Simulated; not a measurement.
**Band structure of PtS**

```yaml
crystal:
  lattice:
    - [3.49446, 0.00000, 0.00000]
    - [0.00000, 3.49446, 0.00000]
    - [0.00000, 0.00000, 6.11629]
  atoms:
    - { symbol: Pt, position: [0.50000, 0.00000, 0.50000] }
    - { symbol: Pt, position: [0.00000, 0.50000, 0.00000] }
    - { symbol: S, position: [0.00000, 0.00000, 0.75000] }
    - { symbol: S, position: [0.00000, 0.00000, 0.25000] }
```

Atom numbers follow the list: Pt1, Pt2, S3, S4.

Structure from Materials Project entry mp-288 (possibly hypothetical), not relaxed further.

Spin–orbit coupling is left out, though it moves levels of the heavy atoms by tenths of an eV or more.

Level of theory: DFT, r2SCAN, all-electron LAPW, scalar-relativistic.

Numerical set-up: a Γ-centred 8×8×5 k mesh, Fermi–Dirac smearing of 0.01 eV, basis error target 1 meV/atom, no spin polarisation.

Points in fractions of the reciprocal vectors of this cell: Γ (0, 0, 0), X (0, 0.5, 0), M (0.5, 0.5, 0), Z (0, 0, 0.5), R (0, 0.5, 0.5), A (0.5, 0.5, 0.5). The path joins them by straight lines in the order Γ–X–M–Γ–Z–R–A–Z–X; legs that retrace an earlier one aren't tabulated. Energies are in eV from the top of the valence band.

Problem. Is there a gap, and where are the band edges?

Solution. 0.81 eV, direct at M (0.5, 0.5, 0).

Problem. List the levels between -14 and 8 eV at the symmetry points.

Solution. 
Γ: -13.71, -8.97, -6.32 (×2), -4.28, -3.32, -2.90, -2.73 (×2), -2.16 (×2), -2.14, -1.88, -1.82, -1.42, 3.78 (×2), 4.22, 5.84, 7.55, 7.62
X: -13.96, -7.46, -7.24, -6.06, -5.32, -4.32, -4.08, -2.91, -2.76, -2.45, -2.30, -2.12, -0.90, -0.43, -0.27, 1.70, 2.97, 3.16, 5.60, 7.91
M: -13.98, -7.18 (×2), -6.13, -5.40, -3.81 (×2), -3.45, -2.91 (×2), -2.34 (×2), -1.91, 0.00 (×2), 0.81, 1.70, 4.66, 6.29 (×2), 6.39, 7.81
Z: -6.42 (×2), -6.25 (×2), -3.69 (×2), -3.01 (×2), -2.18 (×2), -1.98 (×2), -0.27 (×2), 1.80 (×2), 6.24 (×2), 7.05 (×2)
R: -13.92, -7.53, -7.22, -6.30, -5.14, -3.84, -3.27, -2.90, -2.76, -2.65, -2.32, -2.01, -1.88, -1.81, -0.51, 2.48, 3.82, 4.24, 6.08, 6.66, 7.85
A: -6.52 (×2), -5.77 (×2), -5.70 (×2), -2.85 (×2), -2.39 (×2), -1.06 (×2), -0.21 (×2), 2.08 (×2), 3.76 (×2), 6.40 (×2)

Kohn–Sham gaps of semilocal functionals usually fall short of measured ones.

Time and hardware: the run behind this (4 atoms in its input) took 2.1 min of wall time on one thread (processor not recorded). Launch command: `dft run input.yaml --threads 1 --pin off --max-ram 3072MiB --backend cpu --events-out ev --progress --plain --runs-dir out`. The program was a development build.
